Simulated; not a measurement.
**Al2InN3: the gap against volume**

Al2InN3, Cmc2_1, a = 9.834 Å, b = 5.655 Å, c = 5.249 Å. The structure is a Materials Project entry; whether it is the stable form wasn't checked. The program: PBE, PAW, 420 eV, Γ-centred 6×6×6 mesh on 12 atoms, Gaussian smearing 0.02 eV; no spin polarisation. Shape and atoms are relaxed at each volume; x = ln(V/V0) with V0 = 12.165 Å³/atom. The gap is read at the mesh points alone.

| x | gap y (eV) |
| --- | --- |
| -0.1278 | 2.873 |
| -0.0943 | 2.686 |
| -0.0619 | 2.504 |
| -0.0305 | ? |
| 0.0000 | 2.160 |
| 0.0296 | 1.998 |
| 0.0583 | 1.842 |
| 0.0953 | 1.642 |

Task: Fit a straight line to the other rows, give the volume deformation potential of the gap and its pressure coefficient, and predict the missing gap. B0 = 167.7 GPa.

Result: Means x = -0.01440, y = 2.2436; Σ(Δx)² = 0.04096, ΣΔxΔy = -0.2263; the slope is their ratio. y = 2.1640 − 5.5244 x. The slope is the deformation potential a = dE_g/d ln V = -5.52 eV, and dE_g/dP = −a/B0 = 32.9 meV/GPa. At x = -0.0305 the fit asked for gives 2.332 eV. The run gave 2.329 eV, so the fit is 0.003 eV too high, within twice the rms miss on the fitted rows (0.003 eV).

Semilocal functionals give gaps under the measured ones; changes of the gap mostly carry over better.

Wall time of the runs with 12 atoms in the input, where recorded: PBE cell relaxation, 65 s on 4 threads of Arm Neoverse V2; PBE fixed-volume relaxation (7 runs), 55 to 76 s each on 2 threads of Intel Xeon Platinum 8488C (Sapphire Rapids). Each time covers all that its run computed. The hosts were shared, and the program was a development build.
